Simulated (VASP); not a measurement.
# InAs (P6_3mc) in VASP: notebook, part 2 of 2

VASP 6.6.1. The steps go on from the part before.

## Step 4: Relaxation of cell and atoms, LDA

INCAR

```
PREC = Accurate ; ENCUT = 600
EDIFF = 1E-6 ; ISMEAR = 0
SIGMA = 0.03 ; LREAL = False
LASPH = True ; NELM = 80
ALGO = Normal ; ISIF = 3
LWAVE = False ; LCHARG = False
IBRION = 2 ; NSW = 90
EDIFFG = -0.01
```

KPOINTS

```
regular mesh
0
Gamma
  9 9 5
```

POSCAR

```
InAs
1.0
    4.3113997005      0.0000000000      0.0000000000
   -2.1556998503      3.7337816665      0.0000000000
    0.0000000000      0.0000000000      7.0887855800
In As
2 2
Direct
    0.6666666700      0.3333333300      0.5005881400
    0.3333333300      0.6666666700      0.0005881400
    0.6666666700      0.3333333300      0.8749118600
    0.3333333300      0.6666666700      0.3749118600
```

Potentials or basis: VASP PAW LDA potentials, release 64 (In_d, As).

Launch:

```bash
cat potpaw_LDA.64/In_d/POTCAR potpaw_LDA.64/As/POTCAR > POTCAR
mpirun -np 1 vasp_std > vasp.out
```

OUTCAR:

```text
PREC = Accurate
   ENCUT = 600
   EDIFF = 1E-6
   ISMEAR = 0
   LREAL = False
   LASPH = True
   NELM = 80
   ISIF = 3
   IBRION = 2
   NSW = 90
   EDIFFG = -0.01

 ion  position               nearest neighbor table
   1  0.667  0.333  0.501-   4 2.64   4 2.64   4 2.64   3 2.65
   2  0.333  0.667  0.001-   3 2.64   3 2.64   3 2.64   4 2.65
   3  0.667  0.333  0.875-   2 2.64   2 2.64   2 2.64   1 2.65
   4  0.333  0.667  0.375-   1 2.64   1 2.64   1 2.64   2 2.65

  LATTYP: Found a hexagonal cell.
 ALAT       =     4.3113997005
 C/A-ratio  =     1.6441958697

  Lattice vectors:

 A1 = (   4.3113997005,   0.0000000000,   0.0000000000)
 A2 = (  -2.1556998503,   3.7337816665,   0.0000000000)
 A3 = (   0.0000000000,   0.0000000000,   7.0887855800)

Analysis of symmetry for initial positions (statically):
=====================================================================
 Subroutine PRICEL returns:
 Original cell was already a primitive cell.

 Routine SETGRP: Setting up the symmetry group for a
 hexagonal supercell.

 Subroutine GETGRP returns: Found 12 space group operations
 (whereof  6 operations were pure point group operations)
 out of a pool of 24 trial point group operations.

The static configuration has the point symmetry C_3v.
 The point group associated with its full space group is C_6v.
[... 150 lines left out ...]
 non-spin polarized calculation
 Gauss-broadening in eV      SIGMA  =   0.03
  energy-cutoff  :      600.00
  volume of cell :      114.11
 maximum number of plane-waves:      3835
 NGX is ok and might be reduce to    36
   NGX = 17   NGY = 17   NGZ = 29

--------------------------------------- Ionic step        1  -------------------------------------------

 number of electron      35.9999994 magnetization

 Free energy of the ion-electron system (eV)
  ---------------------------------------------------
  ext. energy  EPLUGINS =         0.00000000
  ---------------------------------------------------
  free energy    TOTEN  =       -17.99336149 eV

  energy without entropy =      -17.99327791  energy(sigma->0) =      -17.99331970

 E-fermi :   4.0704     XC(G=0):  -9.2726

 val. band max:        4.0704322425   @ k =   0.0000   0.0000   0.0000
 cond. band min:       4.0704327272   @ k =   0.0000   0.0000   0.0000
 fundamental gap:      0.0000004847
 Fermi energy:         4.0704324931

 k-point     1 :       0.0000    0.0000    0.0000
  band No.  band energies     occupation
      1     -10.3898      2.00000
      2     -10.2771      2.00000
      3     -10.2729      2.00000
      4     -10.2729      2.00000
      5     -10.2549      2.00000
      6     -10.2549      2.00000
[... 666 lines left out ...]
--------------------------------------- Ionic step        3  -------------------------------------------

 number of electron      36.0000004 magnetization

 Free energy of the ion-electron system (eV)
  ---------------------------------------------------
  ext. energy  EPLUGINS =         0.00000000
  ---------------------------------------------------
  free energy    TOTEN  =       -18.02439252 eV

  energy without entropy =      -18.02430894  energy(sigma->0) =      -18.02435073

 E-fermi :   4.4713     XC(G=0):  -9.4407

 val. band max:        4.4713257818   @ k =   0.0000   0.0000   0.0000
 cond. band min:       4.4713262616   @ k =   0.0000   0.0000   0.0000
 fundamental gap:      0.0000004798
 Fermi energy:         4.4713260325

 k-point     1 :       0.0000    0.0000    0.0000
  band No.  band energies     occupation
      1     -10.0905      2.00000
      2      -9.9578      2.00000
      3      -9.9530      2.00000
      4      -9.9530      2.00000
      5      -9.9323      2.00000
      6      -9.9323      2.00000
[... 622 lines left out ...]
  FREE ENERGIE OF THE ION-ELECTRON SYSTEM (eV)
  ---------------------------------------------------
  free  energy   TOTEN  =       -18.0243925199 eV

  energy  without entropy=      -18.0243089361  energy(sigma->0) =      -18.02435073

 reached required accuracy - stopping structural energy minimisation
```

CONTCAR:

```text
InAs
   1.00000000000000
     4.2552137381753177    0.0000000000007524    0.0000000000000000
    -2.1276068691363559    3.6851231957904367    0.0000000000000000
     0.0000000000000000    0.0000000000000000    6.9953758547542497
  In              As
     2     2
Direct
     0.6666666699999979    0.3333333300000021    0.5005646306186793
     0.3333333300000021    0.6666666699999979    0.0005646306186793
     0.6666666699999979    0.3333333300000021    0.8749353693813160
     0.3333333300000021    0.6666666699999979    0.3749353693813160

  0.00000000E+00  0.00000000E+00  0.00000000E+00
  0.00000000E+00  0.00000000E+00  0.00000000E+00
  0.00000000E+00  0.00000000E+00  0.00000000E+00
  0.00000000E+00  0.00000000E+00  0.00000000E+00
```

Run time: 7.8 min. Hardware: 1 thread of AMD EPYC 7R43 (Zen 3), shared host; peak memory 0.25 GiB.

What came out:

```
Free energy                            : -18.0244 eV
Relaxed volume                         : 27.42 Å³/atom
Relaxed cell                           : a = 4.255 Å, b = 4.255 Å, c = 6.995 Å, α = 90.00°, β = 90.00°, γ = 120.00°
Space group after relaxing (to 0.05 Å) : P6_3mc (No. 186)
Energy gained by relaxing              : 7.8 meV/atom
Ionic steps                            : 3
Pressure after relaxing                : 0.0 GPa
Largest force after relaxing           : 0.006 eV/Å
Band gap on the k mesh                 : none (metal or under the smearing width)
```

Forces on the atoms (eV/Å):
```
In   0.000  0.000  0.006
In   0.000  0.000  0.006
As   0.000  0.000 -0.006
As   0.000  0.000 -0.006
```

The path:
| step | energy change (eV) | largest force (eV/Å) | pressure (GPa) | volume (Å³) |
| --- | --- | --- | --- | --- |
| 1 | 0.0000 | 0.0050 | -2.18 | 114.11 |
| 2 | -0.0249 | 0.0121 | 1.04 | 107.83 |
| 3 | -0.0310 | 0.0065 | 0.00 | 109.69 |

Final structure:
```xyz
4
Lattice="4.2552 0.0000 0.0000 -2.1276 3.6851 0.0000 0.0000 0.0000 6.9954" Properties=species:S:1:pos:R:3 pbc="T T T"
In    2.1276    1.2284    3.5016
In    0.0000    2.4567    0.0040
As    2.1276    1.2284    6.1205
As    0.0000    2.4567    2.6228
```

Caveat: this crystal is a semiconductor, whose small gap the functional closes, so the metal is an error of the method.

## Step 5: Relaxation of cell and atoms, LDA

This run uses another cell than the first one, of 27.42 Å³/atom, 0.961 times its volume.

INCAR

```
PREC = Accurate ; ENCUT = 600
EDIFF = 1E-7 ; ISMEAR = 0
SIGMA = 0.03 ; LREAL = False
LASPH = True ; NELM = 80
ALGO = Normal ; ISIF = 3
LWAVE = False ; LCHARG = False
IBRION = 2 ; NSW = 90
EDIFFG = -0.005
```

KPOINTS is that of step 4.

POSCAR

```
InAs                                    
1.0
    4.2552137382      0.0000000000      0.0000000000
   -2.1276068691      3.6851231958      0.0000000000
    0.0000000000      0.0000000000      6.9953758548
  In              As            
     2     2
Direct
     0.6666666699999979    0.3333333300000021    0.5005646306186793
     0.3333333300000021    0.6666666699999979    0.0005646306186793
     0.6666666699999979    0.3333333300000021    0.8749353693813160
     0.3333333300000021    0.6666666699999979    0.3749353693813160
```

Launch:

```bash
cat potpaw_LDA.64/In_d/POTCAR potpaw_LDA.64/As/POTCAR > POTCAR
mpirun -np 1 vasp_std > vasp.out
```

Wall time 5 min (1 thread of AMD EPYC 7R43 (Zen 3), shared host); peak memory 0.23 GiB.

The run converged. Its results:

```yaml
Free_energy: -18.0242 eV
Relaxed_volume: 27.42 Å³/atom
Relaxed_cell: a = 4.255 Å, b = 4.255 Å, c = 6.995 Å, α = 90.00°, β = 90.00°, γ = 120.00°
Space_group_after_relaxing_to_0.05_Å: P6_3mc (No. 186)
Energy_gained_by_relaxing: 0.0 meV/atom
Ionic_steps: 2
Pressure_after_relaxing: 0.0 GPa
Band_gap_on_the_k_mesh: none (metal or under the smearing width)
```

Final structure:
```
In As
1.0
     4.25518    0.00000    0.00000
    -2.12759    3.68509    0.00000
     0.00000    0.00000    6.99468
In As
2 2
Cartesian
  2.1276 1.2284 3.5016
  0.0000 2.4567 0.0043
  2.1276 1.2284 6.1196
  0.0000 2.4567 2.6222
```

Levels at points of the mesh, in eV from the Fermi level:
```
           k point  band 14  band 15  band 16  band 17  band 18  band 19  band 20  band 21  band 22
(0.00, 0.00, 0.00)    -1.08    -1.08    -0.34    -0.11     0.00     0.00     0.59     3.66     3.66
```

Caveat: this crystal is a semiconductor, whose small gap the functional closes, so the metal is an error of the method.

## Step 6: Relaxation of shape and atoms at fixed volume, LDA (a relaxed cell with its volume scaled by 0.94)

INCAR

```
PREC = Accurate ; ENCUT = 600
EDIFF = 1E-7 ; ISMEAR = 0
SIGMA = 0.03 ; LREAL = False
LASPH = True ; NELM = 80
ALGO = Normal ; ISIF = 4
LWAVE = False ; LCHARG = False
IBRION = 2 ; NSW = 40
EDIFFG = -0.01
```

KPOINTS is that of step 5.

POSCAR

```
InAs                                    
1.0
    4.1683132144      0.0000000000      0.0000000000
   -2.0841566072      3.6098651346      0.0000000000
    0.0000000000      0.0000000000      6.8518908492
  In              As            
     2     2
Direct
     0.6666666699999979    0.3333333300000021    0.5006085228552963
     0.3333333300000021    0.6666666699999979    0.0006085228552963
     0.6666666699999979    0.3333333300000021    0.8748914771446989
     0.3333333300000021    0.6666666699999979    0.3748914771446990
```

Potentials or basis: VASP PAW LDA potentials, release 64 (In_d, As).

Launch:

```bash
cat potpaw_LDA.64/In_d/POTCAR potpaw_LDA.64/As/POTCAR > POTCAR
mpirun -np 1 vasp_std > vasp.out
```

OUTCAR:

```text
PREC = Accurate
   ENCUT = 600
   EDIFF = 1E-7
   ISMEAR = 0
   LREAL = False
   LASPH = True
   NELM = 80
   ISIF = 4
   IBRION = 2
   NSW = 40
   EDIFFG = -0.01

 ion  position               nearest neighbor table
   1  0.667  0.333  0.501-   4 2.56   4 2.56   4 2.56   3 2.56
   2  0.333  0.667  0.001-   3 2.56   3 2.56   3 2.56   4 2.56
   3  0.667  0.333  0.875-   2 2.56   2 2.56   2 2.56   1 2.56
   4  0.333  0.667  0.375-   1 2.56   1 2.56   1 2.56   2 2.56

  LATTYP: Found a hexagonal cell.
 ALAT       =     4.1683132144
 C/A-ratio  =     1.6438042193

  Lattice vectors:

 A1 = (   4.1683132144,   0.0000000000,   0.0000000000)
 A2 = (  -2.0841566072,   3.6098651346,   0.0000000000)
 A3 = (   0.0000000000,   0.0000000000,   6.8518908492)

Analysis of symmetry for initial positions (statically):
=====================================================================
 Subroutine PRICEL returns:
 Original cell was already a primitive cell.

 Routine SETGRP: Setting up the symmetry group for a
 hexagonal supercell.

 Subroutine GETGRP returns: Found 12 space group operations
 (whereof  6 operations were pure point group operations)
 out of a pool of 24 trial point group operations.

The static configuration has the point symmetry C_3v.
 The point group associated with its full space group is C_6v.

Analysis of symmetry for dynamics (positions and initial velocities):
=====================================================================
 Subroutine PRICEL returns:
 Original cell was already a primitive cell.

 Routine SETGRP: Setting up the symmetry group for a
 hexagonal supercell.

 Subroutine GETGRP returns: Found 12 space group operations
 (whereof  6 operations were pure point group operations)
 out of a pool of 24 trial point group operations.

The dynamic configuration has the point symmetry C_3v.
[... 180 lines left out ...]
      2.08416      1.20329      5.99466         0.000000      0.000000     -0.016073
     -0.00000      2.40658      2.56872        -0.000000     -0.000000     -0.016073
 -----------------------------------------------------------------------------------
    total drift:                               -0.000010      0.000006      0.000518

  FREE ENERGIE OF THE ION-ELECTRON SYSTEM (eV)
  ---------------------------------------------------
  free  energy   TOTEN  =       -17.9403660600 eV

  energy  without entropy=      -17.9402690264  energy(sigma->0) =      -17.94031754

--------------------------------------- Ionic step        2  -------------------------------------------

 number of electron      35.9999994 magnetization

 Free energy of the ion-electron system (eV)
  ---------------------------------------------------
  ext. energy  EPLUGINS =         0.00000000
  ---------------------------------------------------
  free energy    TOTEN  =       -17.94041032 eV

  energy without entropy =      -17.94030933  energy(sigma->0) =      -17.94035983

 E-fermi :   5.1612     XC(G=0):  -9.7092

 val. band max:        5.1439957398   @ k =   0.0000   0.0000   0.0000
 cond. band min:       5.1656717974   @ k =   0.0000   0.0000   0.0000
 fundamental gap:      0.0216760576
 Fermi energy:         5.1612182427

 k-point     1 :       0.0000    0.0000    0.0000
  band No.  band energies     occupation
      1      -9.6129      2.00000
      2      -9.4435      2.00000
      3      -9.4363      2.00000
      4      -9.4363      2.00000
      5      -9.4105      2.00000
      6      -9.4105      2.00000
[... 589 lines left out ...]
     21       8.6561      0.00000
     22      10.8365      0.00000

 [... further k-points ...]

------------------------ aborting loop because EDIFF is reached ----------------------------------------

  FORCE on cell =-STRESS in cart. coord.  units (eV):
  Direction    XX          YY          ZZ          XY          YZ          ZX
  --------------------------------------------------------------------------------------
  -------------------------------------------------------------------------------------
  Total        2.7385431      2.7385431      2.7872429      0.0000000      0.0000000      0.0000000
  in kB       42.5567448     42.5567448     43.3135367      0.0000000      0.0000000      0.0000000
  external PRESSURE =      42.8090088 kB  Pullay stress =       0.0000000 kB

 VOLUME and BASIS-vectors are now :
 -----------------------------------------------------------------------------
  energy-cutoff  :      600.00
  volume of cell :      103.10
      direct lattice vectors                 reciprocal lattice vectors
     4.167828234  0.000000000  0.000000000     0.239933112  0.138525447 -0.000000000
    -2.083914117  3.609445130  0.000000000     0.000000000  0.277050894  0.000000000
     0.000000000 -0.000000000  6.853485552     0.000000000  0.000000000  0.145911156

 POSITION                                       TOTAL-FORCE (eV/Angst)
 -----------------------------------------------------------------------------------
      2.08391      1.20315      3.43169         0.000000     -0.000000      0.006485
     -0.00000      2.40630      0.00495         0.000000     -0.000000      0.006485
      2.08391      1.20315      5.99528        -0.000000      0.000000     -0.006485
     -0.00000      2.40630      2.56854        -0.000000      0.000000     -0.006485
 -----------------------------------------------------------------------------------
    total drift:                               -0.000010      0.000006      0.000461

  FREE ENERGIE OF THE ION-ELECTRON SYSTEM (eV)
  ---------------------------------------------------
  free  energy   TOTEN  =       -17.9404103247 eV

  energy  without entropy=      -17.9403093283  energy(sigma->0) =      -17.94035983

 reached required accuracy - stopping structural energy minimisation
```

OSZICAR:

```text
N       E                     dE             d eps       ncg     rms          rms(c)
DAV:   1     0.318031880576E+03    0.31803E+03   -0.18499E+04  1584   0.207E+03
DAV:   2     0.148705392854E+02   -0.30316E+03   -0.29838E+03  1602   0.453E+02
[... 13 lines left out ...]
       N       E                     dE             d eps       ncg     rms          rms(c)
DAV:   1    -0.179404024344E+02   -0.36288E-04   -0.73294E-03  1758   0.525E-01    0.346E-02
DAV:   2    -0.179404171808E+02   -0.14746E-04   -0.33188E-04  2532   0.216E-01    0.169E-02
DAV:   3    -0.179404124896E+02    0.46912E-05   -0.75283E-06  2414   0.289E-02    0.999E-03
DAV:   4    -0.179404102600E+02    0.22296E-05   -0.32858E-06  2142   0.272E-02    0.222E-03
DAV:   5    -0.179404103264E+02   -0.66415E-07   -0.10995E-06  1982   0.942E-03    0.225E-03
DAV:   6    -0.179404103247E+02    0.17462E-08   -0.27927E-08   966   0.202E-03
   2 F= -.17940410E+02 E0= -.17940360E+02  d E =-.442647E-04
```

Wall time 5.1 min (1 thread of AMD EPYC 7R43 (Zen 3), shared host); peak memory 0.23 GiB.

What came out:

* Free energy: -17.9404 eV
* Energy gained by relaxing: 0.0 meV/atom
* Ionic steps: 2
* Pressure after relaxing: 4.3 GPa
* Largest force after relaxing: 0.006 eV/Å
* Band gap on the k mesh: 0.02 eV, direct

Forces on the atoms (eV/Å):
```
In   0.000  0.000  0.006
In   0.000  0.000  0.006
As   0.000  0.000 -0.006
As   0.000  0.000 -0.006
```

Final structure:
```
In As
1.0
     4.16783    0.00000    0.00000
    -2.08391    3.60945    0.00000
     0.00000    0.00000    6.85349
In As
2 2
Direct
  0.66667 0.33333 0.50072
  0.33333 0.66667 0.00072
  0.66667 0.33333 0.87478
  0.33333 0.66667 0.37478
```

Levels at points of the mesh, in eV from the valence-band top:
```
           k point  band 15  band 16  band 17  band 18  band 19  band 20  band 21  band 22
(0.00, 0.00, 0.00)    -1.18    -0.16     0.00     0.00     0.02     0.71     3.67     3.67
```

Caveat: spin-orbit coupling is left out, which moves the levels of the heavy elements.

## Step 7: The runs side by side

```csv
task,level,potentials or basis,cell,gap on the mesh (eV),pressure (GPa),largest force (eV/Å)
relaxation of shape and atoms at fixed volume,r2SCAN,"VASP PAW PBE potentials, release 64 (In_d, As)",atoms relaxed at fixed volume from: a relaxed cell with its volume scaled by 1.04,none,-2.0,0.01
relaxation of shape and atoms at fixed volume,r2SCAN,"VASP PAW PBE potentials, release 64 (In_d, As)",atoms relaxed at fixed volume from: a relaxed cell with its volume scaled by 1.06,none,-2.9,-
relaxation of cell and atoms,LDA,"VASP PAW LDA potentials, release 64 (In_d, As)",relaxed,none,0.0,-
relaxation of shape and atoms at fixed volume,LDA,"VASP PAW LDA potentials, release 64 (In_d, As)",atoms relaxed at fixed volume from: a relaxed cell with its volume scaled by 0.94,0.02,4.3,0.01
```

Alike in all rows: no spin polarisation; k mesh 9 × 9 × 5; cutoff (eV) 600; smearing gaussian 0.03 eV.

Caveats: the PAW data sets were made with another functional, which shifts forces and pressure a little (some runs); the relaxation stopped at its first step, so nothing moved (some runs); this crystal is a semiconductor, whose small gap the functional closes, so the metal is an error of the method (some runs); spin-orbit coupling is left out, which moves the levels of the heavy elements (some runs).

Total energies depend on the potentials used, so only differences within one code and one set of settings carry meaning.
